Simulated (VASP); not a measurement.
Cs2InAgBr6:

```
CELL_PARAMETERS angstrom
0.00000 5.45854 5.45854
5.45854 0.00000 5.45854
5.45854 5.45854 0.00000
ATOMIC_POSITIONS crystal
Cs 0.75000 0.75000 0.75000
Cs 0.25000 0.25000 0.25000
In 0.00000 0.00000 0.00000
Ag 0.50000 0.50000 0.50000
Br 0.75324 0.24676 0.24676
Br 0.24676 0.24676 0.75324
Br 0.24676 0.75324 0.75324
Br 0.24676 0.75324 0.24676
Br 0.75324 0.24676 0.75324
Br 0.75324 0.75324 0.24676
```

The cell comes from a database or a generator and needn't be the stable form of this composition.

Base run:

* Program: VASP 6.6.1
* Functional: r2SCAN
* Potentials or basis: VASP PAW PBE potentials, release 64 (Cs_sv, In_d, Ag, Br)
* Cutoff: 520 eV
* k mesh: 6 × 6 × 6
* Occupations: methfessel-paxton, width 0.1 eV
* Spin: no spin polarisation

Its results: pressure 1.1 GPa; largest force 0.157 eV/Å.

Question: The run is repeated on the same cell with these changes: functional from r2SCAN to LDA; potentials or basis from VASP PAW PBE potentials, release 64 (Cs_sv, In_d, Ag, Br) to VASP PAW LDA potentials, release 64 (Cs_sv, In_d, Ag, Br). What comes out?

Answer: Pressure -1.6 GPa; largest force 0.016 eV/Å.

Caveats: the PAW data sets were made with another functional, which shifts forces and pressure a little (some runs).

Wall times with 10 atoms in the input: LDA band structure, 13 min; r2SCAN band structure, 48 min. They ran on 4 MPI ranks of AMD EPYC 9R45 (Zen 5). Launch command: `mpirun -np 4 vasp_std > vasp.out`. The times give a sense of scale, and aren't a controlled comparison. The hosts were shared with other jobs, which can slow a run.
